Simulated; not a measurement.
# A series in volume per atom on GaAs

Results calculated with an electronic-structure code, not measured. Density functional stress and forces at fixed atoms, pressure and stress positive in compression, spin-unpolarised plane waves.

Cell of the first row (space group P6_3mc, No. 186):
```
cell vectors (Å)
   3.8635     0.0000     0.0000
  -1.9317     3.3459     0.0000
   0.0000     0.0000     6.3665
atoms (fractions of the cell vectors)
Ga  0.33333  0.66667  1.00027
Ga  0.66667  0.33333  0.50027
As  0.33333  0.66667  0.37373
As  0.66667  0.33333  0.87373
```

Settings of every row: periodic directions 3; functional PBE; spin orbit no; potentials PAW; wave cutoff 420 eV; k mesh 12x12x4; smearing width 0.02 eV.

Limits: the cell comes from a prototype or a list of computed structures and needn't be the stable phase.

Limits of some rows: metal, k mesh may be coarse (row 5).

| row | volume per atom (Å³) | pressure (GPa) |
| --- | --- | --- |
| 1 | 20.574 | ? |
| 2 | 20.811 | 10.68 |
| 3 | 21.737 | 6.42 |
| 4 | 22.746 | 2.74 |
| 5 | 24.495 | -1.82 |

Question: what pressure should row 1 give?

Worked fit of pressure. Take u = (V_r/V)^(2/3) − 1 with V_r = 22.241 Å³ an atom, which is twice the finite (Eulerian) strain; such expansions in the strain, on which the Birch-Murnaghan equation of state is built, carry the rest volume and the bulk modulus. The shown rows have u = 0.0453, 0.0154, -0.01486, -0.06233. Least squares give pressure = 4.471 + 121.82 × u + 335.4 × u² GPa; a straight line predicts inner rows, each left out in turn, worse (root mean square 0.61 against 0.013 GPa). The rows lie off it by 0.00, -0.01, 0.01, 0.00. The pressure vanishes at u = -0.0414, or V = 23.7 Å³ an atom, and there the bulk modulus with atoms relaxed is B = −V dP/dV = (2/3)(1 + u) dP/du = 60.1 GPa. The withheld row has u = 0.05331, so the fit gives 4.471 + 121.82 × (0.05331) + 335.4 × (0.05331)² = 11.92 GPa.

The calculation gave 11.93 GPa. The fit lies 0.01 GPa (0.073 % of the column's range) below it, one unit of the last digit. This row lies beyond the range of the fit.

Wall times with 4 atoms in the input: PBE single point (4 runs), 4.3 to 9.7 s each on 4 threads; PBE band structure, 23 s on 2 threads. They ran on various Arm Neoverse and Intel Xeon processors. Launch command of the longest: `dft run input.yaml --threads 2 --pin off --max-ram 2211MiB --backend cpu --events-out ev --progress --plain --runs-dir out`. This isn't a like-for-like benchmark. The hosts were shared, so the times are rough. The program was a development build.
